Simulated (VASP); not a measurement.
# PrZn under changes of volume

One of the cells (25.666 Å³/atom); the others are scaled copies at fixed shape and fractional positions:

```
Pr Zn
1.0
     3.71645    0.00000    0.00000
     0.00000    3.71645    0.00000
     0.00000    0.00000    3.71645
Pr Zn
1 1
Direct
  0.00000 0.00000 0.00000
  0.50000 0.50000 0.50000
```

- Program: VASP 6.6.1
- Functional: PBE
- Potentials or basis: VASP PAW PBE potentials, release 64 (Pr, Zn)
- Cutoff: 520 eV
- k mesh: 7 × 7 × 7
- Occupations: fermi-dirac, width 0.05 eV
- Spin: collinear spin, ferromagnetic start
- Starting moments: [2.0, 0.0] μB

```tsv
volume (Å³/atom)	energy over the lowest point (meV/atom)	pressure (GPa)	moment (μB per cell)
23.653	10.82	2.8	2.66
24.156	3.87	1.7	2.67
24.659	0.00	0.8	2.68
25.666	0.38	-0.9	2.68
26.169	4.10	-1.6	2.68
26.672	?	?	?
```

Problem. What does the run at 26.672 Å³/atom give?

Solution. Energy over the lowest point 9.89 meV/atom; pressure -2.2 GPa; moment 2.68 μB per cell.

Worked out: A Birch-Murnaghan fit of order 3 (a polynomial in V^(-2/3)) to the other rows has its minimum at 25.12 Å³/atom with B0 = V·E''(V) = 40 GPa and B' = 4.1. It gives 9.88 meV/atom at 26.672 Å³/atom, against the run's 9.89, and -dE/dV = -2.1 GPa, against -2.2. A parabola through the other rows of the moment, of slope -0.0167 μB per Å³/atom there, extrapolates to 2.67 μB, against the run's 2.68.

Energies are extrapolated to zero smearing.

Caveats: the magnetic or orbital state may not be the lowest; without U or exact exchange the f levels are misplaced, which can close gaps and shift moments and volumes.

Timing: 6 timed runs behind this (PBE equation of state; inputs of 2 atoms) needed 48 to 57 s of wall time each (median 52 s), on one MPI rank of Intel Xeon Platinum 8559C (Emerald Rapids). Launch command: `mpirun -np 1 vasp_std > vasp.out`. The hosts were shared, so the times are rough.
